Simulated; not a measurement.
**TaTi under changes of volume**

One of the cells (17.573 Å³/atom); the others are scaled copies at fixed shape and fractional positions:

```
Ta Ti
1.0
     1.63288   -2.29749    0.00000
     1.63288    2.29749    0.00000
     0.00000    0.00000    4.68413
Ta Ti
1 1
Direct
  0.00000 0.00000 0.00000
  0.50000 0.50000 0.50000
```

The cell comes from a database or a generator and needn't be the stable form of this composition.

* Program: an electronic-structure code
* Functional: PBE
* Potentials or basis: built-in PAW
* Cutoff: 420 eV (not typed: the program's choice for these potentials)
* k mesh: 10 × 10 × 6
* Occupations: fermi-dirac, width 0.05 eV
* Spin: no spin polarisation

```csv
volume (Å³/atom),energy over the lowest point (meV/atom),pressure (GPa)
16.518,41.83,11.9
16.870,20.19,8.1
17.221,6.46,4.6
17.573,0.00,1.4
17.924,0.23,-1.5
18.276,?,?
18.627,18.65,-6.7
```

Problem. What does the run at 18.276 Å³/atom give?

Solution. Energy over the lowest point 6.61 meV/atom; pressure -4.2 GPa.

Worked out: A Birch-Murnaghan fit of order 3 (a polynomial in V^(-2/3)) to the other rows has its minimum at 17.73 Å³/atom with B0 = V·E''(V) = 148 GPa and B' = 3.2 at fixed shape and positions, which overstates the stiffness. It gives 6.62 meV/atom at 18.276 Å³/atom, against the run's 6.61, and -dE/dV = -4.2 GPa, against -4.2.

Energies are extrapolated to zero smearing.

Cost: 7 timed runs behind this (PBE single point; inputs of 2 atoms) took 2.5 to 3.6 s of wall time each (median 3.3 s), on one thread of Intel Xeon at 2.3 GHz. Launch command: `dft run input.yaml --threads 1 --pin off --max-ram 3584MiB --backend cpu --events-out ev --progress --plain --runs-dir out`. The hosts were shared, and the program was a development build.
